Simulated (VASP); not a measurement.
**Os4Ru3 in VASP: the effect of functional**

Os4Ru3, a slab with vacuum:

```
Os Ru
1.0
     2.72701    0.00000    0.00000
    -1.36351    2.36166    0.00000
     0.00000    0.00000   27.90096
Os Ru
4 3
Direct
  0.66667 0.33333 0.26881
  0.66667 0.33333 0.42294
  0.66667 0.33333 0.57706
  0.66667 0.33333 0.73119
  0.33333 0.66667 0.34587
  0.33333 0.66667 0.50000
  0.33333 0.66667 0.65413
```

Alike in all runs:

| Quantity | Value |
| --- | --- |
| Program | VASP 6.6.1 |
| Task | work function |
| Cutoff | 520 eV |
| k mesh | 8 × 8 × 1 |
| Occupations | fermi-dirac, width 0.05 eV |
| Spin | no spin polarisation |

Problem. One run gave: largest force 1.09 eV/Å; work function 5.53 eV. Which functional did it use?
A. RPBE
B. PBEsol
C. revPBE
D. PBE
E. PW91

Solution. B.

| functional | potentials or basis | largest force (eV/Å) | work function (eV) |
| --- | --- | --- | --- |
| LDA | VASP PAW LDA potentials, release 64 (Os, Ru_pv) | 1.32 | 5.75 |
| PBE | VASP PAW PBE potentials, release 64 (Os, Ru_pv) | 0.81 | 5.41 |
| PBEsol | VASP PAW PBE potentials, release 64 (Os, Ru_pv) | 1.09 | 5.53 |
| RPBE | VASP PAW PBE potentials, release 64 (Os, Ru_pv) | 0.81 | 5.26 |
| revPBE | VASP PAW PBE potentials, release 64 (Os, Ru_pv) | 0.81 | 5.28 |
| BLYP | VASP PAW PBE potentials, release 64 (Os, Ru_pv) | 0.82 | 5.07 |
| PW91 | VASP PAW PBE potentials, release 64 (Os, Ru_pv) | 0.82 | 5.46 |

Caveats: the PAW data sets were made with another functional, which shifts forces and pressure a little (some runs).

Not every run made on this cell is shown here.

Run times: 7 timed runs behind this took 1.8 to 3.4 min of wall time each (median 1.9 min), on one MPI rank of AMD EPYC 9R45 (Zen 5). Launch command: `mpirun -np 1 vasp_std > vasp.out`. The hosts were shared with other jobs.
